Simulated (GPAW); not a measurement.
# AgBr (Fm-3m) in GPAW: settings compared, part 2 of 2

GPAW 26.7.0.

**3. Equation of state, PBEsol+D3**

The input, run.py:

```python
import spglib
from ase import Atoms
from ase.calculators.mixing import SumCalculator
from ase.eos import EquationOfState
from ase.io import Trajectory, read
from ase.units import GPa
from dftd3.ase import DFTD3
from gpaw import GPAW, PW, setup_paths

setup_paths.insert(0, '.')

atoms = read('AgBr.cif')
cell, positions, numbers = spglib.find_primitive(
    (atoms.cell[:], atoms.get_scaled_positions(), atoms.numbers), symprec=1e-4)
atoms = Atoms(numbers, cell=cell, scaled_positions=positions, pbc=True)

traj = Trajectory('eos.traj', 'w')
volumes, energies = [], []
for x in [0.94, 0.96, 0.98, 1.0, 1.02, 1.04, 1.06]:
    a = atoms.copy()
    a.set_cell(atoms.cell * x**(1 / 3), scale_atoms=True)
    calc = GPAW(mode=PW(600),
                xc='PBEsol',
                kpts={'size': (7, 7, 7), 'gamma': True},
                occupations={'name': 'fermi-dirac', 'width': 0.05},
                nbands=23,
                convergence={'density': 1e-05, 'energy': 1e-05},
                maxiter=150,
                txt=f'eos-{x:.2f}.txt')
    a.calc = SumCalculator([calc, DFTD3(method='pbesol', damping='d3zero')])
    energies.append(a.get_potential_energy())
    volumes.append(a.get_volume())
    p = -a.get_stress()[:3].mean() / GPa
    calc.write(f'eos-{x:.2f}.gpw')
    traj.write(a)
    print(f'{x:.2f} {volumes[-1]:10.4f} A^3 {energies[-1]:14.6f} eV {p:9.3f} GPa', flush=True)

v0, e0, B = EquationOfState(volumes, energies, eos='birchmurnaghan').fit()
print(f'V0 = {v0:.4f} A^3, E0 = {e0:.6f} eV, B0 = {B / GPa:.2f} GPa')
```

The input, AgBr.cif:

```cif
data_AgBr
_cell_length_a 5.74030000
_cell_length_b 5.74030000
_cell_length_c 5.74030000
_cell_angle_alpha 90.00000000
_cell_angle_beta 90.00000000
_cell_angle_gamma 90.00000000
_space_group_name_H-M_alt 'Fm-3m'
_space_group_name_Hall '-F 4 2 3'
_space_group_IT_number 225
loop_
_space_group_symop_operation_xyz
'x,y,z'
'-x,-y,-z'
'-y,x,z'
'y,-x,-z'
'-x,-y,z'
'x,y,-z'
'y,-x,z'
'-y,x,-z'
'x,-y,-z'
'-x,y,z'
'-y,-x,-z'
'y,x,z'
'-x,y,-z'
'x,-y,z'
'y,x,-z'
'-y,-x,z'
'z,x,y'
'-z,-x,-y'
'z,-y,x'
'-z,y,-x'
'z,-x,-y'
'-z,x,y'
'z,y,-x'
'-z,-y,x'
'-z,x,-y'
'z,-x,y'
'-z,-y,-x'
'z,y,x'
'-z,-x,y'
'z,x,-y'
'-z,y,x'
'z,-y,-x'
'y,z,x'
'-y,-z,-x'
'x,z,-y'
'-x,-z,y'
'-y,z,-x'
'y,-z,x'
'-x,z,y'
'x,-z,-y'
'-y,-z,x'
'y,z,-x'
'-x,-z,-y'
'x,z,y'
'y,-z,-x'
'-y,z,x'
'x,-z,y'
'-x,z,-y'
'x,y+1/2,z+1/2'
'-x,-y+1/2,-z+1/2'
'-y,x+1/2,z+1/2'
[... 62 lines left out ...]
'-z+1/2,-x,-y+1/2'
'z+1/2,-y,x+1/2'
'-z+1/2,y,-x+1/2'
'z+1/2,-x,-y+1/2'
'-z+1/2,x,y+1/2'
'z+1/2,y,-x+1/2'
'-z+1/2,-y,x+1/2'
'-z+1/2,x,-y+1/2'
'z+1/2,-x,y+1/2'
'-z+1/2,-y,-x+1/2'
'z+1/2,y,x+1/2'
'-z+1/2,-x,y+1/2'
'z+1/2,x,-y+1/2'
'-z+1/2,y,x+1/2'
'z+1/2,-y,-x+1/2'
'y+1/2,z,x+1/2'
'-y+1/2,-z,-x+1/2'
'x+1/2,z,-y+1/2'
'-x+1/2,-z,y+1/2'
'-y+1/2,z,-x+1/2'
'y+1/2,-z,x+1/2'
'-x+1/2,z,y+1/2'
'x+1/2,-z,-y+1/2'
'-y+1/2,-z,x+1/2'
'y+1/2,z,-x+1/2'
'-x+1/2,-z,-y+1/2'
'x+1/2,z,y+1/2'
'y+1/2,-z,-x+1/2'
'-y+1/2,z,x+1/2'
'x+1/2,-z,y+1/2'
'-x+1/2,z,-y+1/2'
'x+1/2,y+1/2,z'
'-x+1/2,-y+1/2,-z'
'-y+1/2,x+1/2,z'
'y+1/2,-x+1/2,-z'
'-x+1/2,-y+1/2,z'
'x+1/2,y+1/2,-z'
'y+1/2,-x+1/2,z'
'-y+1/2,x+1/2,-z'
'x+1/2,-y+1/2,-z'
'-x+1/2,y+1/2,z'
'-y+1/2,-x+1/2,-z'
'y+1/2,x+1/2,z'
'-x+1/2,y+1/2,-z'
'x+1/2,-y+1/2,z'
'y+1/2,x+1/2,-z'
'-y+1/2,-x+1/2,z'
'z+1/2,x+1/2,y'
'-z+1/2,-x+1/2,-y'
'z+1/2,-y+1/2,x'
'-z+1/2,y+1/2,-x'
'z+1/2,-x+1/2,-y'
'-z+1/2,x+1/2,y'
'z+1/2,y+1/2,-x'
'-z+1/2,-y+1/2,x'
'-z+1/2,x+1/2,-y'
'z+1/2,-x+1/2,y'
'-z+1/2,-y+1/2,-x'
'z+1/2,y+1/2,x'
'-z+1/2,-x+1/2,y'
'z+1/2,x+1/2,-y'
'-z+1/2,y+1/2,x'
'z+1/2,-y+1/2,-x'
'y+1/2,z+1/2,x'
'-y+1/2,-z+1/2,-x'
'x+1/2,z+1/2,-y'
'-x+1/2,-z+1/2,y'
'-y+1/2,z+1/2,-x'
'y+1/2,-z+1/2,x'
'-x+1/2,z+1/2,y'
'x+1/2,-z+1/2,-y'
'-y+1/2,-z+1/2,x'
'y+1/2,z+1/2,-x'
'-x+1/2,-z+1/2,-y'
'x+1/2,z+1/2,y'
'y+1/2,-z+1/2,-x'
'-y+1/2,z+1/2,x'
'x+1/2,-z+1/2,y'
'-x+1/2,z+1/2,-y'
loop_
_atom_site_label
_atom_site_type_symbol
_atom_site_symmetry_multiplicity
_atom_site_Wyckoff_symbol
_atom_site_fract_x
_atom_site_fract_y
_atom_site_fract_z
_atom_site_occupancy
Ag1 Ag 4 a 0.0000000000 0.0000000000 0.0000000000 1
Br1 Br 4 b 0.5000000000 0.0000000000 0.0000000000 1
```

Potentials or basis: PAW data sets generated in the run's folder for this functional, pw.

On the command line:

```bash
> gpaw-setup -f PBEsol Ag Br
> OMP_NUM_THREADS=1 python run.py
```

Standard output:

```text
__  _  _
 | _ |_)|_||  |
 |__||  | ||/\| - 26.7.0

Input parameters:
  mode=PW(ecut=600.0),
  convergence={'density': 1e-05, 'energy': 1e-05},
  kpts=MonkhorstPack(size=(7, 7, 7), gamma=True),
  maxiter=150,
  nbands=23,
  occupations=Occupations(name='fermi-dirac', width=0.05),
  xc=XC(name='PBEsol')

Diagonalizing LCAO Hamiltonian
Converting LCAO to pw mode

                Br

       Ag

Atoms  # Å, Bohr magnetons
|   | symbol |        x |        y |        z |    initial magnetic moments |
|---|--------|----------|----------|----------|-----------------------------|
| 0 |     Ag | 0.000000 | 0.000000 | 0.000000 | ( 0.0000,  0.0000,  0.0000) |
| 1 |     Br | 2.811559 | 2.811559 | 2.811559 | ( 0.0000,  0.0000,  0.0000) |

Unit cell  # Å
| periodic |        x |        y |        z |  lengths |    angles |
|----------|----------|----------|----------|----------|-----------|
|      yes | 0.000000 | 2.811559 | 2.811559 | 3.976145 | 60.000000 |
|      yes | 2.811559 | 0.000000 | 2.811559 | 3.976145 | 60.000000 |
|      yes | 2.811559 | 2.811559 | 0.000000 | 3.976145 | 60.000000 |

Number of symmetries: 48
Symmetry operations  # r_c * U_cc + t_c -> r_c
|    | kind |            matrix            |
|----|------|------------------------------|
|  0 |  σ   |  1, 0, 0,  1, 0,-1,  1,-1, 0 |
|  1 |  C2  |  1, 0, 0,  1,-1, 0,  1, 0,-1 |
|  2 |  E   |  1, 0, 0,  0, 1, 0,  0, 0, 1 |
|  3 |  σ   |  1, 0, 0,  0, 0, 1,  0, 1, 0 |
|  4 |  C4  |  1, 0,-1,  1, 0, 0,  1,-1, 0 |
|  5 |  S6  |  1, 0,-1,  1,-1, 0,  1, 0, 0 |
|  6 |  σ   |  1, 0,-1,  0, 1,-1,  0, 0,-1 |
|  7 |  C3  |  1, 0,-1,  0, 0,-1,  0, 1,-1 |
|  8 |  S6  |  1,-1, 0,  1, 0, 0,  1, 0,-1 |
|  9 |  C4  |  1,-1, 0,  1, 0,-1,  1, 0, 0 |
| 10 |  C3  |  1,-1, 0,  0,-1, 1,  0,-1, 0 |
| 11 |  σ   |  1,-1, 0,  0,-1, 0,  0,-1, 1 |
| 12 |  σ   |  0, 1, 0,  1, 0, 0,  0, 0, 1 |
| 13 |  C4  |  0, 1, 0,  0, 1,-1, -1, 1, 0 |
| 14 |  C3  |  0, 1, 0,  0, 0, 1,  1, 0, 0 |
| 15 |  S6  |  0, 1, 0, -1, 1, 0,  0, 1,-1 |
| 16 |  C2  |  0, 1,-1,  1, 0,-1,  0, 0,-1 |
| 17 |  σ   |  0, 1,-1,  0, 1, 0, -1, 1, 0 |
| 18 |  S4  |  0, 1,-1,  0, 0,-1,  1, 0,-1 |
| 19 |  C4  |  0, 1,-1, -1, 1, 0,  0, 1, 0 |
| 20 |  C3  |  0, 0, 1,  1, 0, 0,  0, 1, 0 |
| 21 |  σ   |  0, 0, 1,  0, 1, 0,  1, 0, 0 |
| 22 |  S6  |  0, 0, 1,  0,-1, 1, -1, 0, 1 |
| 23 |  C4  |  0, 0, 1, -1, 0, 1,  0,-1, 1 |
| 24 |  S4  |  0, 0,-1,  1, 0,-1,  0, 1,-1 |
| 25 |  C3  |  0, 0,-1,  0, 1,-1,  1, 0,-1 |
| 26 |  C2  |  0, 0,-1,  0,-1, 0, -1, 0, 0 |
| 27 |  S6  |  0, 0,-1, -1, 0, 0,  0,-1, 0 |
| 28 |  S4  |  0,-1, 1,  1,-1, 0,  0,-1, 0 |
| 29 |  C4  |  0,-1, 1,  0, 0, 1, -1, 0, 1 |
| 30 |  C2  |  0,-1, 1,  0,-1, 0,  1,-1, 0 |
| 31 |  σ   |  0,-1, 1, -1, 0, 1,  0, 0, 1 |
| 32 |  C3  |  0,-1, 0,  1,-1, 0,  0,-1, 1 |
| 33 |  S6  |  0,-1, 0,  0, 0,-1, -1, 0, 0 |
| 34 |  S4  |  0,-1, 0,  0,-1, 1,  1,-1, 0 |
| 35 |  C2  |  0,-1, 0, -1, 0, 0,  0, 0,-1 |
| 36 |  C2  | -1, 1, 0,  0, 1, 0,  0, 1,-1 |
| 37 |  S6  | -1, 1, 0,  0, 1,-1,  0, 1, 0 |
| 38 |  S4  | -1, 1, 0, -1, 0, 1, -1, 0, 0 |
| 39 |  C3  | -1, 1, 0, -1, 0, 0, -1, 0, 1 |
| 40 |  S6  | -1, 0, 1,  0, 0, 1,  0,-1, 1 |
| 41 |  C2  | -1, 0, 1,  0,-1, 1,  0, 0, 1 |
| 42 |  C3  | -1, 0, 1, -1, 1, 0, -1, 0, 0 |
| 43 |  S4  | -1, 0, 1, -1, 0, 0, -1, 1, 0 |
| 44 |  C2  | -1, 0, 0,  0, 0,-1,  0,-1, 0 |
| 45 |  i   | -1, 0, 0,  0,-1, 0,  0, 0,-1 |
| 46 |  σ   | -1, 0, 0, -1, 1, 0, -1, 0, 1 |
| 47 |  C2  | -1, 0, 0, -1, 0, 1, -1, 1, 0 |

BZ-sampling:
  Number of BZ points: 343
  Number of IBZ points: 20

  Monkhorst-Pack size: [7, 7, 7]
  Monkhorst-Pack shift: [0, 0, 0]

K-points  # in reciprocal-cell coordinates
|     |                                coordinates |     weight |
|-----|--------------------------------------------|------------|
|   0 | (  0.00000000,   0.00000000,   0.00000000) | 0.00291545 |
|   1 | (  0.14285714,   0.14285714,   0.00000000) | 0.01749271 |
|   2 | (  0.14285714,   0.14285714,   0.14285714) | 0.02332362 |
|   3 | (  0.28571429,   0.14285714,   0.14285714) | 0.03498542 |
|   4 | (  0.28571429,   0.28571429,   0.00000000) | 0.01749271 |
|   5 | (  0.28571429,   0.28571429,   0.14285714) | 0.06997085 |
|   6 | (  0.28571429,   0.28571429,   0.28571429) | 0.02332362 |
|   7 | (  0.42857143,  -0.28571429,  -0.28571429) | 0.03498542 |
|   8 | (  0.42857143,   0.28571429,  -0.42857143) | 0.13994169 |
|   9 | (  0.42857143,   0.28571429,  -0.28571429) | 0.06997085 |
| ... |                                            |            |
|  19 | (  0.42857143,   0.42857143,   0.42857143) | 0.02332362 |

Plane wave coefficients: 1498
Cutoff: 600.0 eV

Spin-components: 1 (collinear spins)
Bands:           23
Projectors:      11
Spin-degeneracy: 2
Datatype:        complex128

Parallelization:
  kpt:    1
  domain: 1
  band:   1

Density:
  Valence electrons: 24.0
  Components: 1
  Grid points: [24 24 24]
  Charge: 0.0  # |e|

Potential:
  Grid points: [24 24 24]

species:
  Ag:
    name:    Silver
    Z:       47.0
    valence: 17
    core:    30
    charge:  0.0  # [|e|]
    compensation charges:
      type: gauss
      rc: 0.40  # [Å]
      lmax: 2
    cutoffs:
      filter: 2.35  # [Å]
      core: 2.19  # [Å]
    projectors
    | kind |    occ | energy [eV] | rcut [Å] |
    |------|--------|-------------|----------|
    |   5s |  1.000 |      -4.417 |    1.286 |
    |   4p |  6.000 |     -58.524 |    1.328 |
    |   5p |  0.000 |      -0.670 |    1.328 |
    |   4d | 10.000 |      -7.455 |    1.180 |
    |    s |        |      22.795 |    1.286 |
    |    d |        |      19.756 |    1.180 |

    Using partial waves for Ag as LCAO basis

  Br:
    name:    Bromine
    Z:       35.0
    valence: 7
    core:    28
    charge:  0.0  # [|e|]
    compensation charges:
      type: gauss
      rc: 0.35  # [Å]
      lmax: 2
    cutoffs:
      filter: 1.98  # [Å]
      core: 2.38  # [Å]
    projectors
    | kind |    occ | energy [eV] | rcut [Å] |
    |------|--------|-------------|----------|
    |   4s |  2.000 |     -20.120 |    1.111 |
    |   4p |  5.000 |      -7.856 |    1.111 |
    |    s |        |       7.091 |    1.111 |
    |    p |        |      19.355 |    1.111 |
    |    d |        |       0.000 |    1.111 |

    Using partial waves for Br as LCAO basis

Reference energy: -215384.324141  # eV

eigensolver:
  PPCG
  Converge bands: occupied
  niter=2

density mixing:
  MSR1-Mixer
  Pratt-step length: 0.05
  Maximum mixing coefficient: 0.75
  Old densities: 10
  SVD Regularization: 0.005
  Good broyden scale: 1.0
  Trust region scale: 1.0
  Backstep threshold: 4.0
  History deletion threshold: 6.0
  Fourier metric: weight=20.0, sigma=0.015

occupation numbers:
  Fermi-Dirac:
    width: 0.0500  # eV

poisson solver:
  ecut: 4800.0  # eV

xc functional:
  name: PBEsol with 2 nearest neighbor stencil

convergence criteria:
- Maximum integral of absolute [dens]ity change: 1e-05 electrons / valence electron
- Maximum [total energy] change in last 3 cyles: 1e-05 eV / valence electron
- Maximum integral of absolute [eigenst]ate change: 4e-08 eV^2 / valence electron
maximum number of iterations: 150

SCF iterations
|iter     | |      energy | eigst |  dens |
|---------|-|-------------|-------|-------|
|iter:   1| |   -5.878963 | -0.74 |       |
|iter:   2| |   -5.856029 | -3.10 | -1.65 |
|iter:   3| |   -5.783384 | -2.71 | -1.69 |
|iter:   4| |   -5.781741 | -4.04 | -2.09 |
|iter:   5| |   -5.781460 | -4.57 | -2.47 |
|iter:   6| |   -5.781476 | -6.23 | -3.31 |
|iter:   7| |   -5.781478c| -7.40c| -3.83 |
|iter:   8| |   -5.781478c| -7.78c| -4.88 |
|iter:   9| |   -5.781478c| -8.75c| -5.62c|

Converged in 9 steps
Energy contributions relative to reference atoms: (reference = -215384.324141)

Energy contributions:
  Kinetic:          11.311612
  Coulomb:         -10.588318
  Zero:              0.041791
  External:          0.000000
  Xc:               -6.546523
  Entropy:          -0.000079
  Spinorbit:         0.000000
  ----------------------------
  Free energy:      -5.781517
  Extrapolated:     -5.781478

dipole moment: (-17.263412, -17.263412, -17.263412)  # |e|*Ang

Fermi level: 5.160
Eigenvalues  # (at kpt = [0.000, 0.000, 0.000])
| band index |      eig [eV] | occ [0-2] |
|------------|---------------|-----------|
|          0 |       -48.971 |     2.000 |
|        ... |               |           |
|          4 |         1.760 |     2.000 |
|          5 |         1.760 |     2.000 |
|          6 |         1.760 |     2.000 |
|          7 |         1.764 |     2.000 |
|          8 |         1.764 |     2.000 |
|          9 |         2.666 |     2.000 |
[... 8 lines left out ...]
|         18 |        16.848 |     0.000 |
|         19 |        16.848 |     0.000 |
|        ... |               |           |
|         22 |        22.817 |     0.000 |

Gap: 0.567 eV
Transition (v -> c):
  (s=0, k=19, n=11, [0.43, 0.43, 0.43]) -> (s=0, k=0, n=12, [0.00, 0.00, 0.00])
Direct/indirect transitions are different
Direct gap: 2.689 eV
Transition at: (s=0, k=0, n=11, [0.00, 0.00, 0.00])

Stress tensor  # eV/Ang^3
|         x |         y |         z |
|-----------|-----------|-----------|
| -0.011352 | -0.000000 |  0.000000 |
| -0.000000 | -0.011352 |  0.000000 |
|  0.000000 |  0.000000 | -0.011352 |

# Writing to eos-0.94.gpw (mode='')
```

Results:

```yaml
Equilibrium_volume: "22.10 Å³/atom (rough: see the caveat)"
Bulk_modulus: 61 GPa (rough)
```

Energy against volume, from the lowest point:
| volume (Å³/atom) | energy (meV/atom) |
| --- | --- |
| 22.225 | 0.00 |
| 22.698 | 2.80 |
| 23.171 | 8.82 |
| 23.644 | 17.61 |
| 24.116 | 28.79 |
| 24.589 | 42.00 |
| 25.062 | 56.97 |

Caveat: the minimum lies near or beyond the end of the volumes run.
